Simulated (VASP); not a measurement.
## TlBr: single point with PBE+D3(BJ)

TlBr:

```
CELL_PARAMETERS angstrom
0.00000 3.38876 3.38876
3.38876 0.00000 3.38876
3.38876 3.38876 0.00000
ATOMIC_POSITIONS crystal
Tl 0.00000 0.00000 0.00000
Br 0.50000 0.50000 0.50000
```

The cell comes from a database or a generator and needn't be the stable form of this composition.

```json
{"Program": "VASP 6.6.1", "Task": "single point", "Functional": "PBE", "Dispersion": "D3(BJ)", "Potentials or basis": "VASP PAW PBE potentials, release 64 (Tl_d, Br)", "Cutoff": "520 eV", "k mesh": "8 × 8 × 8", "Occupations": "gaussian, width 0.02 eV", "Spin": "no spin polarisation", "Dipole correction": "no", "Further INCAR settings": "ALGO = Fast; EDIFF = 1e-06; NBANDS = 17"}
```

```json
{
  "Pressure": "0.0 GPa",
  "Band gap on the k mesh": "2.31 eV, direct",
  "Dispersion energy per atom": "-0.242 eV"
}
```

Levels at points of the mesh, in eV from the valence-band top:
| k point | band 8 | band 9 | band 10 | band 11 | band 12 | band 13 |
| --- | --- | --- | --- | --- | --- | --- |
| (0.00, 0.00, 0.00) | -1.41 | -1.41 | -1.41 | 6.12 | 6.12 | 6.12 |
| (0.50, 0.00, 0.00) | -1.27 | -1.27 | 0.00 | 2.31 | 4.24 | 4.24 |
| (0.50, 0.50, 0.00) | -2.66 | -1.89 | -1.89 | 5.16 | 5.86 | 5.86 |

It took 22 s on 1 thread of Intel(R) Xeon(R) Platinum 8488C (Sapphire Rapids), with other jobs on the host, peak memory 0.23 GiB.

Caveat: spin-orbit coupling is left out, which as a rule narrows the gap of such compounds by several tenths of an eV. PBE gaps usually lie below the measured ones, often by a third to a half.
